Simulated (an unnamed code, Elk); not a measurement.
**MgAu: near-edge spectrum at the Mg K edge**

```
CELL_PARAMETERS angstrom
3.27354 0.00000 0.00000
0.00000 3.27354 0.00000
0.00000 0.00000 3.27354
ATOMIC_POSITIONS crystal
Mg 0.50000 0.50000 0.50000
Au 0.00000 0.00000 0.00000
```

Atoms are numbered in the order listed.

The conventional cell has a = 3.274 Å, b = 3.274 Å, c = 3.274 Å, α = 90.00°, β = 90.00°, γ = 90.00°. Mg (atom 1) has 8 Au at 2.83 Å as nearest neighbours. Au (atom 2) is surrounded by 8 Mg at 2.83 Å.

Structure from Materials Project entry mp-437 (possibly hypothetical), not relaxed further.

No spin–orbit coupling, which matters for the heavy atoms here.

Method: DFT, PBE, all-electron APW+lo, Dirac cores, scalar-relativistic bands in Elk 11.2.3 with local patches.

Numerical set-up: a Γ-centred 9×9×9 k mesh, Fermi–Dirac smearing of 0.272 eV, R·Kmax = 8 on the mean sphere radius, lmax = 10, no spin polarisation; Elk's stock basis has no local orbital for empty d or f shells, so empty levels can lie too high; the unnamed code's LAPW agrees with Elk's plain run of this crystal in finding no gap (where the two part, Elk's levels and gaps are left out).

The Mg 1s shell is put among the bands by a local orbital, and Im ε is summed over dipole transitions between independent particles: no core hole and no many-body shifts, Lorentzian width 0.27 eV, then smoothed by a Gaussian of σ = 0.45 eV. The mean is that of the xx, yy and zz components. Energies count from the threshold (the core level to the lowest empty state), 1255 eV on the Kohn–Sham scale; measured edges lie higher. Heights depend on the basis, and the smearing of the occupations adds weight just under the threshold. Peak positions grow less certain, by 1 to 2 eV, past some 12 eV over an onset, and fine ripples come from the finite k mesh.

Intensity scaled to 100 at the maximum of the mean:

| E − threshold (eV) | mean |
| --- | --- |
| -1.5 | 2 |
| -0.7 | 5 |
| 0.1 | 13 |
| 0.9 | 16 |
| 1.7 | 18 |
| 2.5 | 20 |
| 3.3 | 20 |
| 4.1 | 28 |
| 4.9 | 39 |
| 5.7 | 49 |
| 6.5 | 58 |
| 7.3 | 53 |
| 8.1 | 48 |
| 8.8 | 48 |
| 9.6 | 47 |
| 10.4 | 51 |
| 11.2 | 67 |
| 12.0 | 86 |
| 12.8 | 96 |
| 13.6 | 92 |
| 14.4 | 70 |
| 15.2 | 77 |
| 16.0 | 63 |
| 16.8 | 48 |
| 17.6 | 45 |

**Question.** List the distinct peaks of the mean spectrum (prominence of 5 units or more within this range), on the full energy grid.

**Answer.** 6.6 eV (59), 13.1 eV (100), 15.2 eV (77).

Wall times with 2 atoms in the input: unnamed code, 38 s on one thread of Arm Neoverse V1. Time covers all that its run computed. Some hosts were shared, so the times are rough. The unnamed code was a development build.
